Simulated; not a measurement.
Crystal: VSe2.

```xyz
3
Lattice="3.3550 0.0000 0.0000 -1.6775 2.9055 0.0000 0.0000 0.0000 6.1340" Properties=species:S:1:pos:R:3 pbc="T T T"
Se    1.6775    0.9685    4.6005
Se    0.0000    1.9370    1.5335
V     0.0000    0.0000    0.0000
```

Base run:

```yaml
Program: an electronic-structure code
Functional: PBEsol
Potentials_or_basis: all-electron LAPW, scalar-relativistic
Cutoff: 270 eV (chosen from the basis error)
Basis_error_allowed: 0.002 eV/atom
k_mesh: 9 × 9 × 5
Occupations: fermi-dirac, width 0.05 eV
Spin: collinear spin, ferromagnetic start
Starting_moments: "[0.0, 0.0, 2.0] μB"
```

Its results: band gap on the k mesh none (metal or under the smearing width); pressure -1.6 GPa; net moment 0.62 μB per cell; site moments Se -0.03; V +0.62 μB; largest force 0.133 eV/Å.

The run is repeated on the same cell with these changes: hubbard terms from none to V d U = 8 eV. What comes out?

Band gap on the k mesh none (metal or under the smearing width); pressure 15.4 GPa; net moment 2.45 μB per cell; site moments Se -0.17; V +2.57 μB; largest force 2.282 eV/Å.

Caveats: this functional lacks dispersion, which binds the layers, so the pressure and a relaxed spacing across them are unreliable; the density of states is complete only up to the lowest level of the last band computed; the magnetic state may not be the lowest (some runs); U is the effective U less J, on atomic orbitals that reach past the spheres (some runs); forces of over 1 eV/Å show positions far from the minimum, so gaps and moduli don't describe the material at rest (some runs).

Cost: of two timed runs behind this (inputs of 3 atoms), the shorter took 17 s of wall time and the longer 88 s, on 4 threads of Arm Neoverse V2. Launch command: `dft run input.yaml --threads 4 --pin off --max-ram 12288MiB --backend cpu --events-out ev --progress --plain --runs-dir out`. The hosts were shared, and the program was a development build.
